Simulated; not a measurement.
Crystal: AlN.

```xyz
2
Lattice="0.0000 2.1840 2.1840 2.1840 0.0000 2.1840 2.1840 2.1840 0.0000" Properties=species:S:1:pos:R:3 pbc="T T T"
Al    0.0000    0.0000    0.0000
N     1.0920    1.0920    1.0920
```

Measurements of this composition are mostly on another form, of space group No. 186.

Base run:

* Program: an electronic-structure code
* Functional: revPBE
* Potentials or basis: all-electron LAPW, scalar-relativistic
* Cutoff: 377 eV (chosen from the basis error)
* Basis error allowed: 0.001 eV/atom
* k mesh: 10 × 10 × 10
* Occupations: fermi-dirac, width 0.05 eV
* Spin: no spin polarisation

Its results: band gap on the k mesh 3.35 eV, indirect (least direct gap 4.21 eV); pressure 7.5 GPa.

Task: The run is repeated on the same cell with these changes: functional from revPBE to r2SCAN. What comes out?

Result: Band gap on the k mesh 3.94 eV, indirect (least direct gap 4.88 eV); pressure 0.3 GPa.

r2SCAN gives the wider gap, since meta-GGAs in the generalised Kohn-Sham scheme recover part of the derivative discontinuity.

Wall times with 2 atoms in the input: revPBE band structure, 19 s; r2SCAN band structure, 28 s. They ran on one thread of Intel Xeon at 2.5 GHz (Skylake/Cascade Lake). The times give a sense of scale, and aren't a controlled comparison. The hosts were shared with other jobs. The program was a development build.
